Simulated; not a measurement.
**MgAu: what symmetry allows forces and stress to be**

```xyz
2
Lattice="3.2590 0.0000 0.0000 0.0000 3.2590 0.0000 0.0000 0.0000 3.2590" Properties=species:S:1:pos:R:3 pbc="T T T"
Mg    1.7195    1.6295    1.6295
Au    0.0000    0.0000    0.0000
```

Method: DFT PBE, scalar-relativistic, plane waves, PAW.

Settings: cutoff 420 eV, Γ-centred mesh 12×12×12 on the computed 2-atom cell, Gaussian smearing of 0.10 eV; no spin polarisation.

This distorted cell has space group P4mm, with 8 operations.

Problem. Without a calculation: in which directions can each atom feel a force?

Solution. A force must be left unchanged by every operation that keeps its atom in place, so it lies in the space that those operations leave fixed. Atoms that the group maps onto each other feel forces of one size.
```json
{"atom": "Mg1", "site symmetry": "4mm", "operations at the site": "8", "equivalent to atom": "1", "allowed force (Cartesian)": "along (1.00, 0.00, 0.00)"}
{"atom": "Au2", "site symmetry": "4mm", "operations at the site": "8", "equivalent to atom": "2", "allowed force (Cartesian)": "along (1.00, 0.00, 0.00)"}
```

That leaves 2 independent force components of 6, tied by 1 condition that the forces sum to zero, so 1 remains. A relaxation in this cell that keeps the symmetry moves the atoms in these directions alone.

Problem. And the stress tensor?

Solution. It must be invariant under the point group, which leaves 2 independent components: yz, xz, xy vanish; yy = zz.

Problem. Do the computed values obey this?

Solution. Yes. Forces (eV/Å):
```
Mg1 -0.314  0.000  0.000
Au2  0.314  0.000  0.000
```

Stress (GPa, compression positive, xx yy zz yz xz xy): 4.01 4.23 4.23 0.00 0.00 0.00. The program imposes the same operations on density, forces and stress, so this confirms the analysis and is no independent test of the calculation.

Spin–orbit coupling is left out, which can shift energies with elements as heavy as these.

Cost: the PBE single point behind this (2 atoms in its input) needed 12 s on one thread (processor not recorded). Command: `dft run input.yaml --threads 1 --pin off --max-ram 1331MiB --backend cpu --events-out ev --progress --plain --runs-dir out`. The program was a development build.
